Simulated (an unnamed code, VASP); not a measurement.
Given: the input of a run of VASP 6.6.1 on BaO2.

File INCAR:

```
PREC = Accurate
ENCUT = 600
EDIFF = 1E-6
ISMEAR = -1
SIGMA = 0.05
LREAL = F
LASPH = T
NELM = 80
ALGO = Normal
ISIF = 3
LWAVE = F
LCHARG = F
GGA = PS
IBRION = 2
NSW = 60
EDIFFG = -0.02
```

KPOINTS

```
regular mesh
0
Gamma
  10 10 10
```

POSCAR

```
BaO2
1.0
   -1.9008000000      1.9008000000      3.3893000000
    1.9008000000     -1.9008000000      3.3893000000
    1.9008000000      1.9008000000     -3.3893000000
Ba O
1 2
Direct
    0.0000000000      0.0000000000      0.0000000000
    0.6093000000      0.6093000000      0.0000000000
    0.3907000000      0.3907000000      0.0000000000
```

Potentials or basis: VASP PAW PBE potentials, release 64 (Ba_sv, O).

Launch:

```console
$ cat potpaw_PBE.64/Ba_sv/POTCAR potpaw_PBE.64/O/POTCAR > POTCAR
$ mpirun -np 1 vasp_std > vasp.out
```

Task: Translate it to the unnamed code. Potentials there: unnamed-code PAW.

Result: As run (the cutoff follows the program's own potentials):

Contents of input.yaml:

```yaml
crystal:
  lattice:
    - [-1.9008, 1.9008, 3.3893]
    - [1.9008, -1.9008, 3.3893]
    - [1.9008, 1.9008, -3.3893]
  atoms:
    - { symbol: Ba, position: [0.0, 0.0, 0.0] }
    - { symbol: O, position: [0.6093, 0.6093, 0.0] }
    - { symbol: O, position: [0.3907, 0.3907, 0.0] }
hamiltonian:
  xc: pbesol
  pseudopotentials: { kind: paw }
kpoints:
  mp_grid: { grid: [10, 10, 10] }
scf:
  occupations: { method: fermi_dirac, width: 0.05 }
output:
  forces: true
  stress: true
  eigenvalues: true
relax:
  f_tol: 0.01
  max_steps: 40
  cell: { stress_tol: 0.05 }
```

Potentials or basis: unnamed-code PAW.

Command:

```bash
$ dft run input.yaml --threads 1 --pin off --max-ram 3584MiB --backend cpu --events-out ev --progress --plain --runs-dir out
```

Both were run:

|  | VASP | unnamed code | unnamed code less VASP |
| --- | --- | --- | --- |
| gap on the k mesh at the Fermi level, each at its own relaxed structure (eV) | 2.00 | 2.06 | +0.069 |
| relaxed volume (Å³/atom) | 16.44 | 16.03 | -0.412 |
| relaxed cell length with the largest relative difference (Å) | 4.340 | 4.304 | -0.0356 |
| energy change over the relaxation (meV/atom) | 0 | -2 | -1.6 |

Caveats: spin-orbit coupling is left out, which moves the levels of the heavy elements; the PAW data sets were made with another functional, which shifts forces and pressure a little (VASP); the plane-wave basis is chosen anew once the cell has moved, so the energies of steps on either side of that aren't comparable (unnamed code); the pressure holds a Pulay correction of +0.6 GPa for the finite cutoff (unnamed code); the PAW data sets come from PBE, with cores solved anew for the run's functional, which leaves a small shift of forces and pressure (unnamed code). Zero-point motion and thermal expansion aren't in these numbers. A k mesh can miss the band edges.

How long it took:

|  | VASP | unnamed code |
| --- | --- | --- |
| wall time | not given | 30 s |
| run on | 1 core | 1 thread |
| processor | Intel Xeon Platinum 8259CL (Skylake/Cascade Lake) | Intel Xeon at 2.3 GHz |
| launch command | `mpirun -np 1 vasp_std > vasp.out` | `dft run input.yaml --threads 1 --pin off --max-ram 3584MiB --backend cpu --events-out ev --progress --plain --runs-dir out` |

Each run was timed once on a shared host, so it is rough. The unnamed code's time covers its whole relaxation, of 9 steps. The unnamed code was a development build. These times show the scale of the cost.
